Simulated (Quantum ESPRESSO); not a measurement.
# AlP (F-43m) in Quantum ESPRESSO: further runs, part 3 of 3

Quantum ESPRESSO 7.5. The steps go on from the part before.

### 4 Phonons and Raman activities, LDA

Contents of pw.in:

```
&CONTROL
  calculation = 'scf'
  prefix = 'pwscf'
  outdir = './tmp'
  pseudo_dir = './pseudo'
  tprnfor = .true.
  tstress = .true.
  disk_io = 'low'
/
&SYSTEM
  ibrav = 0
  nat = 2
  ntyp = 2
  ecutwfc = 48
  nbnd = 9
  occupations = 'smearing'
  smearing = 'fd'
  degauss = 0.00367493
/
&ELECTRONS
  conv_thr = 4d-10
  electron_maxstep = 120
  mixing_beta = 0.5
/
ATOMIC_SPECIES
P     30.9738 P.upf
Al    26.9815 Al.upf
CELL_PARAMETERS angstrom
   0.0000000000    2.7255000000    2.7255000000
   2.7255000000    0.0000000000    2.7255000000
   2.7255000000    2.7255000000    0.0000000000
ATOMIC_POSITIONS crystal
P      0.7500000000    0.7500000000    0.7500000000
Al     0.0000000000    0.0000000000    0.0000000000
K_POINTS automatic
6 6 6 1 1 1
```

Contents of relax.in:

```
&CONTROL
  calculation = 'vc-relax'
  prefix = 'pwscf'
  outdir = './tmp'
  pseudo_dir = './pseudo'
  tprnfor = .true.
  tstress = .true.
  disk_io = 'low'
  nstep = 40
  forc_conv_thr = 0.0001
  etot_conv_thr = 1d-06
/
&SYSTEM
  ibrav = 0
  nat = 2
  ntyp = 2
  ecutwfc = 48
  nbnd = 9
  occupations = 'smearing'
  smearing = 'fd'
  degauss = 0.00367493
/
&ELECTRONS
  conv_thr = 4d-10
  electron_maxstep = 120
  mixing_beta = 0.5
/
&IONS
  ion_dynamics = 'bfgs'
/
&CELL
  cell_dynamics = 'bfgs'
  press = 0
  press_conv_thr = 0.2
/
ATOMIC_SPECIES
P     30.9738 P.upf
Al    26.9815 Al.upf
CELL_PARAMETERS angstrom
   0.0000000000    2.7255000000    2.7255000000
   2.7255000000    0.0000000000    2.7255000000
   2.7255000000    2.7255000000    0.0000000000
ATOMIC_POSITIONS crystal
P      0.7500000000    0.7500000000    0.7500000000
Al     0.0000000000    0.0000000000    0.0000000000
K_POINTS automatic
6 6 6 1 1 1
```

Contents of scf2.in:

```
&CONTROL
  calculation = 'scf'
  prefix = 'pwscf'
  outdir = './tmp'
  pseudo_dir = './pseudo'
  tprnfor = .true.
  tstress = .true.
  disk_io = 'low'
/
&SYSTEM
  ibrav = 0
  nat = 2
  ntyp = 2
  ecutwfc = 48
  nbnd = 9
  occupations = 'fixed'
/
&ELECTRONS
  conv_thr = 1d-13
  electron_maxstep = 120
  mixing_beta = 0.5
  startingpot = 'file'
  startingwfc = 'file'
/
ATOMIC_SPECIES
P     30.9738 P.upf
Al    26.9815 Al.upf
CELL_PARAMETERS angstrom
   0.0000000000    2.7132069911    2.7132069911
   2.7132069911    0.0000000000    2.7132069911
   2.7132069911    2.7132069911    0.0000000000
ATOMIC_POSITIONS crystal
P      0.7500000000    0.7500000000    0.7500000000
Al     0.0000000000    0.0000000000    0.0000000000
K_POINTS automatic
6 6 6 1 1 1
```

Contents of ph.in:

```
raman of AlP
&INPUTPH
  prefix = 'pwscf'
  outdir = './tmp'
  tr2_ph = 1d-16
  fildyn = 'dyn'
  niter_ph = 60
  alpha_mix(1) = 0.7
  epsil = .true.
/
0.0000000000 0.0000000000 0.0000000000
```

Contents of dynmat.in:

```
&INPUT
  fildyn = 'dyn'
  asr = 'crystal'
  lperm = .true.
  filout = 'dynmat.disp'
  fileig = 'dynmat.eig'
/
```

Contents of dynmat_lo.in:

```
&INPUT
  fildyn = 'dyn'
  asr = 'crystal'
  filout = 'dynmat_lo.disp'
  fileig = 'dynmat_lo.eig'
  q(1) = 0
  q(2) = 0
  q(3) = 1
/
```

Contents of scf_1x+.in:

```
&CONTROL
  calculation = 'scf'
  prefix = 'pwscf'
  outdir = './tmp'
  pseudo_dir = './pseudo'
  tprnfor = .true.
  disk_io = 'low'
/
&SYSTEM
  ibrav = 0
  nat = 2
  ntyp = 2
  ecutwfc = 48
  nbnd = 9
  occupations = 'fixed'
/
&ELECTRONS
  conv_thr = 1d-12
  electron_maxstep = 120
  mixing_beta = 0.5
/
ATOMIC_SPECIES
P     30.9738 P.upf
Al    26.9815 Al.upf
CELL_PARAMETERS angstrom
   0.0000000000    2.7132069911    2.7132069911
   2.7132069911    0.0000000000    2.7132069911
   2.7132069911    2.7132069911    0.0000000000
ATOMIC_POSITIONS crystal
P      0.7472357435    0.7527642565    0.7527642565
Al     0.0000000000    0.0000000000    0.0000000000
K_POINTS automatic
6 6 6 1 1 1
```

Contents of eps_1x+.in:

```
dielectric tensor, atom 1 moved
&INPUTPH
  prefix = 'pwscf'
  outdir = './tmp'
  tr2_ph = 1d-15
  epsil = .true.
  trans = .false.
  zeu = .false.
/
0.0 0.0 0.0
```

Contents of scf_1x-.in:

```
&CONTROL
  calculation = 'scf'
  prefix = 'pwscf'
  outdir = './tmp'
  pseudo_dir = './pseudo'
  tprnfor = .true.
  disk_io = 'low'
/
&SYSTEM
  ibrav = 0
  nat = 2
  ntyp = 2
  ecutwfc = 48
  nbnd = 9
  occupations = 'fixed'
/
&ELECTRONS
  conv_thr = 1d-12
  electron_maxstep = 120
  mixing_beta = 0.5
/
ATOMIC_SPECIES
P     30.9738 P.upf
Al    26.9815 Al.upf
CELL_PARAMETERS angstrom
   0.0000000000    2.7132069911    2.7132069911
   2.7132069911    0.0000000000    2.7132069911
   2.7132069911    2.7132069911    0.0000000000
ATOMIC_POSITIONS crystal
P      0.7527642565    0.7472357435    0.7472357435
Al     0.0000000000    0.0000000000    0.0000000000
K_POINTS automatic
6 6 6 1 1 1
```

Contents of eps_1x-.in:

```
dielectric tensor, atom 1 moved
&INPUTPH
  prefix = 'pwscf'
  outdir = './tmp'
  tr2_ph = 1d-15
  epsil = .true.
  trans = .false.
  zeu = .false.
/
0.0 0.0 0.0
```

Potentials or basis: PseudoDojo 0.4.1 SR LDA stringent.

Started as:

```console
> OMP_NUM_THREADS=1 pw.x -in pw.in > pw.out
> OMP_NUM_THREADS=1 pw.x -in relax.in > relax.out
> OMP_NUM_THREADS=1 pw.x -in scf2.in > scf2.out
> OMP_NUM_THREADS=1 ph.x -in ph.in > ph.out
> OMP_NUM_THREADS=1 dynmat.x -in dynmat.in > dynmat.out
> OMP_NUM_THREADS=1 dynmat.x -in dynmat_lo.in > dynmat_lo.out
> OMP_NUM_THREADS=1 pw.x -in scf_1x+.in > scf_1x+.out
> OMP_NUM_THREADS=1 ph.x -in eps_1x+.in > eps_1x+.out
> OMP_NUM_THREADS=1 pw.x -in scf_1x-.in > scf_1x-.out
> OMP_NUM_THREADS=1 ph.x -in eps_1x-.in > eps_1x-.out
> OMP_NUM_THREADS=1 pw.x -in scf_1y+.in > scf_1y+.out
> OMP_NUM_THREADS=1 ph.x -in eps_1y+.in > eps_1y+.out
> OMP_NUM_THREADS=1 pw.x -in scf_1y-.in > scf_1y-.out
> OMP_NUM_THREADS=1 ph.x -in eps_1y-.in > eps_1y-.out
> OMP_NUM_THREADS=1 pw.x -in scf_1z+.in > scf_1z+.out
> OMP_NUM_THREADS=1 ph.x -in eps_1z+.in > eps_1z+.out
> OMP_NUM_THREADS=1 pw.x -in scf_1z-.in > scf_1z-.out
> OMP_NUM_THREADS=1 ph.x -in eps_1z-.in > eps_1z-.out
```

pw.out:

```text
This program is part of the open-source Quantum ESPRESSO suite
     for quantum simulation of materials; please cite
[... 9 lines left out ...]
     --------------------
     sticks:   dense  smooth     PW     G-vecs:    dense   smooth      PW
     Sum         703     703    211                12339    12339    2109

     Using Slab Decomposition

     bravais-lattice index     =            0
     lattice parameter (alat)  =       7.2838  a.u.
     unit-cell volume          =     273.2531 (a.u.)^3
     number of atoms/cell      =            2
     number of atomic types    =            2
     number of electrons       =         8.00
     number of Kohn-Sham states=            9
     kinetic-energy cutoff     =      48.0000  Ry
     charge density cutoff     =     192.0000  Ry
     scf convergence threshold =      4.0E-10
     mixing beta               =       0.5000
     number of iterations used =            8  plain     mixing
     Exchange-correlation= SLA  PW   NOGX NOGC
                           (   1   4   0   0   0   0   0)

     celldm(1)=   7.283834  celldm(2)=   0.000000  celldm(3)=   0.000000
     celldm(4)=   0.000000  celldm(5)=   0.000000  celldm(6)=   0.000000

     crystal axes: (cart. coord. in units of alat)
               a(1) = (   0.000000   0.707107   0.707107 )
               a(2) = (   0.707107   0.000000   0.707107 )
               a(3) = (   0.707107   0.707107   0.000000 )

     reciprocal axes: (cart. coord. in units 2 pi/alat)
               b(1) = ( -0.707107  0.707107  0.707107 )
               b(2) = (  0.707107 -0.707107  0.707107 )
               b(3) = (  0.707107  0.707107 -0.707107 )

     PseudoPot. # 1 for P  read from file:
     P.upf
     Pseudo is Norm-conserving + core correction, Zval =  5.0
     Generated using ONCVPSP code by D. R. Hamann
     Using radial grid of 1298 points,  6 beta functions with:
                l(1) =   0
                l(2) =   0
                l(3) =   1
                l(4) =   1
                l(5) =   2
                l(6) =   2

     PseudoPot. # 2 for Al read from file:
     Al.upf
     Pseudo is Norm-conserving + core correction, Zval =  3.0
     Generated using ONCVPSP code by D. R. Hamann
     Using radial grid of 1854 points,  6 beta functions with:
                l(1) =   0
                l(2) =   0
                l(3) =   1
                l(4) =   1
                l(5) =   2
                l(6) =   2

     atomic species   valence    mass     pseudopotential
     P                 5.00    30.97380     P ( 1.00)
     Al                3.00    26.98150     Al( 1.00)

     24 Sym. Ops. (no inversion) found

   Cartesian axes

     site n.     atom                  positions (alat units)
         1        P      tau(   1) = (   1.0606602   1.0606602   1.0606602  )
         2        Al     tau(   2) = (   0.0000000   0.0000000   0.0000000  )

     number of k points=    28  Fermi-Dirac smearing, width (Ry)=  0.0037
                       cart. coord. in units 2pi/alat
        k(    1) = (   0.0589256   0.0589256   0.0589256), wk =   0.0185185
        k(    2) = (   0.1767767   0.1767767  -0.0589256), wk =   0.0555556
        k(    3) = (   0.2946278   0.2946278  -0.1767767), wk =   0.0555556
        k(    4) = (  -0.2946278  -0.2946278   0.4124790), wk =   0.0555556
        k(    5) = (  -0.1767767  -0.1767767   0.2946278), wk =   0.0555556
        k(    6) = (  -0.0589256  -0.0589256   0.1767767), wk =   0.0555556
[... 20 lines left out ...]
        k(   27) = (   0.2946278   0.2946278   0.2946278), wk =   0.0185185
        k(   28) = (  -0.2946278  -0.2946278   0.8838835), wk =   0.0555556

     Dense  grid:    12339 G-vectors     FFT dimensions: (  36,  36,  36)

     Initial potential from superposition of free atoms

     starting charge       7.9977, renormalised to       8.0000
     Starting wfcs are    8 randomized atomic wfcs +    1 random wfcs

     Self-consistent Calculation

     iteration #  1     ecut=    48.00 Ry     beta= 0.50
     Davidson diagonalization with overlap
     ethr =  1.00E-02,  avg # of iterations =  7.1

     total energy              =     -18.71059571 Ry
     estimated scf accuracy    <       0.09519094 Ry

     iteration #  2     ecut=    48.00 Ry     beta= 0.50
     Davidson diagonalization with overlap
     ethr =  1.19E-03,  avg # of iterations =  1.8
[... 36 lines left out ...]
     total energy              =     -18.72437618 Ry
     estimated scf accuracy    <       0.00000002 Ry

     iteration #  8     ecut=    48.00 Ry     beta= 0.50
     Davidson diagonalization with overlap
     ethr =  1.95E-10,  avg # of iterations =  2.0

     End of self-consistent calculation

          k = 0.0589 0.0589 0.0589 (  1495 PWs)   bands (ev):

    -6.5791   4.2356   4.8129   4.8129   8.3772   9.5053   9.5069   9.5069
    13.4095

          k = 0.1768 0.1768-0.0589 (  1526 PWs)   bands (ev):

    -6.1785   2.4751   4.0112   4.7019   8.6940   9.7857   9.8137  10.9049
    12.3708
[... 63 lines left out ...]
    -4.9779  -0.2261   3.0325   3.8548   8.5030   9.3051  10.6043  12.3912
    14.4919

          k =-0.6482 0.0589 0.0589 (  1552 PWs)   bands (ev):

    -4.3479  -0.3490   2.4849   2.8233   6.5930   7.5848  14.8616  14.8639
    16.1664

          k =-0.5303 0.1768-0.0589 (  1536 PWs)   bands (ev):

    -4.7301   0.1869   2.2796   2.9702   7.6459   8.9488  11.6668  13.4444
    15.2792

          k =-0.4125 0.0589 0.0589 (  1531 PWs)   bands (ev):

    -5.4327   1.2482   3.2174   3.3731   7.5105   8.6156  11.9450  12.2982
    14.0733

          k = 0.1768 0.1768 0.1768 (  1531 PWs)   bands (ev):
[... 41 lines left out ...]
    -5.1377  -0.3774   4.1517   4.1517   7.6230   9.6942   9.6942  12.9664
    15.2029

          k =-0.2946-0.2946 0.8839 (  1533 PWs)   bands (ev):

    -4.7778  -0.4466   2.6587   3.8199   8.2364   9.8224  10.5515  13.0838
    14.8591

     the Fermi energy is     5.6980 ev

!    total energy              =     -18.72437618 Ry
     estimated scf accuracy    <          1.2E-10 Ry
     smearing contrib. (-TS)   =      -0.00000000 Ry
     internal energy E=F+TS    =     -18.72437618 Ry

     The total energy is F=E-TS. E is the sum of the following terms:
     one-electron contribution =       3.26483375 Ry
     hartree contribution      =       1.82528372 Ry
     xc contribution           =      -6.34578309 Ry
     ewald contribution        =     -17.46871055 Ry

     convergence has been achieved in   8 iterations

     Forces acting on atoms (cartesian axes, Ry/au):

     atom    1 type  1   force =    -0.00000000    0.00000000   -0.00000000
     atom    2 type  2   force =     0.00000000   -0.00000000    0.00000000

     Total force =     0.000000     Total SCF correction =     0.000000

     Computing stress (Cartesian axis) and pressure

          total   stress  (Ry/bohr**3)                   (kbar)     P=      -11.80
  -0.00008023  -0.00000000   0.00000000          -11.80       -0.00        0.00
  -0.00000000  -0.00008023   0.00000000           -0.00      -11.80        0.00
   0.00000000   0.00000000  -0.00008023            0.00        0.00      -11.80

=------------------------------------------------------------------------------=
   JOB DONE.
=------------------------------------------------------------------------------=
```

relax.out:

```text
This program is part of the open-source Quantum ESPRESSO suite
     for quantum simulation of materials; please cite
[... 9 lines left out ...]
     --------------------
     sticks:   dense  smooth     PW     G-vecs:    dense   smooth      PW
     Sum         703     703    211                12339    12339    2109
[... 1451 lines left out ...]
   0.00000000  -0.00000000  -0.00000000            0.00       -0.00       -0.00
  -0.00000000   0.00000000   0.00000000           -0.00        0.00        0.00
  -0.00000000  -0.00000000   0.00000000           -0.00       -0.00        0.00

=------------------------------------------------------------------------------=
   JOB DONE.
=------------------------------------------------------------------------------=
```

scf2.out:

```text
This program is part of the open-source Quantum ESPRESSO suite
     for quantum simulation of materials; please cite
[... 9 lines left out ...]
     --------------------
     sticks:   dense  smooth     PW     G-vecs:    dense   smooth      PW
     Sum         685     685    211                12039    12039    2109
[... 281 lines left out ...]
   0.00000000   0.00000000   0.00000000            0.00        0.00        0.00
   0.00000000   0.00000000  -0.00000000            0.00        0.00       -0.00
   0.00000000  -0.00000000   0.00000000            0.00       -0.00        0.00

=------------------------------------------------------------------------------=
   JOB DONE.
=------------------------------------------------------------------------------=
```

Wall time 5.1 min (1 thread of AMD EPYC 9R45 (Zen 5), shared host); peak memory 0.09 GiB.

Results:

```
Free energy                                             : -254.7601 eV
Relaxed volume                                          : 19.97 Å³/atom
Relaxed cell                                            : a = 3.837 Å, b = 3.837 Å, c = 3.837 Å, α = 60.00°, β = 60.00°, γ = 60.00°
Space group after relaxing (to 0.05 Å)                  : F-43m (No. 216)
Pressure after relaxing                                 : 0.0 GPa
Electronic dielectric tensor (diagonal)                 : 8.32
Born charges (mean of the diagonal)                     : P -2.20; Al +2.20 e
Highest phonon frequency at Γ, LO-TO splitting left out : 441 cm⁻¹
Static dielectric tensor (diagonal)                     : 10.45
```

The path:
| step | energy change (eV) | largest force (eV/Å) | pressure (GPa) | volume (Å³) |
| --- | --- | --- | --- | --- |
| 1 | 0.0000 | 0.0000 | -1.18 | 40.49 |
| 2 | -0.0014 | 0.0000 | -0.66 | 40.25 |
| 3 | -0.0020 | 0.0000 | 0.01 | 39.94 |
| 4 | -0.0020 | 0.0000 | 0.00 | 39.95 |

Final structure:
```
CELL_PARAMETERS angstrom
0.00000 2.71321 2.71321
2.71321 0.00000 2.71321
2.71321 2.71321 0.00000
ATOMIC_POSITIONS crystal
P 0.75000 0.75000 0.75000
Al 0.00000 0.00000 0.00000
```

Levels at points of the mesh, in eV from the valence-band top:
| k point | band 1 | band 2 | band 3 | band 4 | band 5 | band 6 | band 7 | band 8 | band 9 |
| --- | --- | --- | --- | --- | --- | --- | --- | --- | --- |
| (0.08, 0.08, 0.08) | -11.47 | -0.58 | 0.00 | 0.00 | 3.67 | 4.72 | 4.72 | 4.73 | 8.61 |

Phonon frequencies in cm⁻¹ (negative: imaginary):
| q point | frequencies |
| --- | --- |
| (0.000, 0.000, 0.000) | 2 2 2 441 441 441 |

Electronic dielectric tensor:
```
8.32 0.00 0.00
0.00 8.32 0.00
0.00 0.00 8.32
```

Born effective charge tensors (e):
atom 1, P
```
-2.20  0.00  0.00
 0.00 -2.20  0.00
 0.00  0.00 -2.20
```
atom 2, Al
```
2.20 0.00 0.00
0.00 2.20 0.00
0.00 0.00 2.20
```

Optical modes at Γ, degenerate ones joined, polar ones without the macroscopic field:
| cm⁻¹ | components | symmetry | active in | IR intensity, summed ((D/Å)²/amu) |
| --- | --- | --- | --- | --- |
| 441 | 3 | T2 | IR and Raman | 23.30 |

Zone-centre frequencies without and with the macroscopic field along z (cm⁻¹):
```tsv
	optical modes in rising order
without	441 441 441
with the field	441 441 494
```

Static dielectric tensor, electrons and zone-centre modes:
```
10.45  0.00  0.00
 0.00 10.45  0.00
 0.00  0.00 10.45
```

Non-resonant Raman activities from finite differences of the dielectric tensor, degenerate modes summed:
```csv
cm⁻¹,modes,symmetry,activity (Å⁴/amu)
441,3,T2,89.8
```

Volume times the derivative of the susceptibility by an atom's move (Å²), components over 0.05:
```
atom  move  component  value
 1 P     x         yz  -4.53
 1 P     y         xz  -4.53
 1 P     z         xy  -4.53
2 Al     x         yz   4.53
2 Al     y         xz   4.53
2 Al     z         xy   4.53
```

### 5 Overview

```tsv
task	cell	k mesh	q mesh	iterations	k mesh for the Wannier functions	pressure (GPa)
phonon dispersion	relaxed	4 × 4 × 4, shifted	4 × 4 × 4	-	-	0.0
Wannier functions	as given	6 × 6 × 6	-	0	5 × 5 × 5	-1.1
phonons and Raman activities	relaxed	6 × 6 × 6, shifted	-	-	-	0.0
```

Alike in all rows: level LDA; potentials or basis PseudoDojo 0.4.1 SR LDA stringent; no spin polarisation; cutoff (eV) 653; smearing fermi-dirac 0.05 eV.

Total energies depend on the potentials used, so only differences within one code and one set of settings carry meaning.

### 6 Comparison with measurements

Step 2. A measured high-frequency dielectric constant of AlP is 7.56 (a printed reference work, textbook); the calculated 8.54 misses it by +13.0 %.

Step 3. A measured gap of AlP is 2.505 eV (indirect; 4.2 K; a printed reference work, data compilation); the calculated 1.44 eV misses it by -1.06 eV. The value is that of LDA, without temperature or zero-point motion. Semilocal functionals fall short of measured gaps as a rule.

Step 4. A measured high-frequency dielectric constant of AlP is 7.56 (a printed reference work, textbook); the calculated 8.32 misses it by +10.1 %.
